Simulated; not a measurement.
The system is MnCl2 (Scacchite).

```xyz
3
Lattice="1.8430 1.0641 5.8233 -1.8430 1.0641 5.8233 0.0000 -2.1281 5.8233" Properties=species:S:1:pos:R:3 pbc="T T T"
Mn    0.0000    0.0000    0.0000
Cl    0.0000    0.0000   13.1025
Cl    0.0000    0.0000    4.3675
```

Base run:

| Property | Result |
| --- | --- |
| Program | unnamed code |
| Functional | HSE06 form with a typed share of exact exchange |
| Potentials or basis | built-in PAW |
| Cutoff | 420 eV (not typed: the program's choice for these potentials) |
| k mesh | 5 × 5 × 5 |
| Occupations | fermi-dirac, width 0.05 eV |
| Spin | collinear spin, ferromagnetic start |
| Starting moments | [4.0, 0.0, 0.0] μB |

Its results: band gap on the k mesh 4.65 eV, indirect (least direct gap 4.74 eV); pressure -0.8 GPa; net moment 5.00 μB per cell; site moments Mn +4.54; Cl +0.08 μB; largest force 0.572 eV/Å.

Task: The run is repeated on the same cell with these changes: screening (1/å) from 0.2 to 0.3. What comes out?

Result: Band gap on the k mesh 4.34 eV, indirect (least direct gap 4.43 eV); pressure -0.7 GPa; net moment 5.00 μB per cell; site moments Mn +4.54; Cl +0.08 μB; largest force 0.565 eV/Å.

Caveats: the magnetic or orbital state may not be the lowest; odd divisions of the mesh miss points on the zone boundary, where band edges often lie, so the gap on the mesh can be too wide; the cell's inner coordinates are idealised or old, which leaves forces on the atoms; a cell with one magnetic atom can't hold antiferromagnetic order, which such compounds often take; the PAW data sets come from PBE, with cores solved anew for the run's functional, which leaves a small shift of forces and pressure; the thresholds are loose for stress.

A k mesh can miss the band edges.

Of two timed runs behind this (inputs of 3 atoms), the shorter needed 1.8 min of wall time and the longer 1.9 min, on 2 threads of Intel Xeon 6975P-C (Granite Rapids). Launch command: `dft run input.yaml --threads 2 --pin off --max-ram 5632MiB --backend cpu --events-out ev --progress --plain --runs-dir out`. The hosts were shared, so the times are rough. The program was a development build.
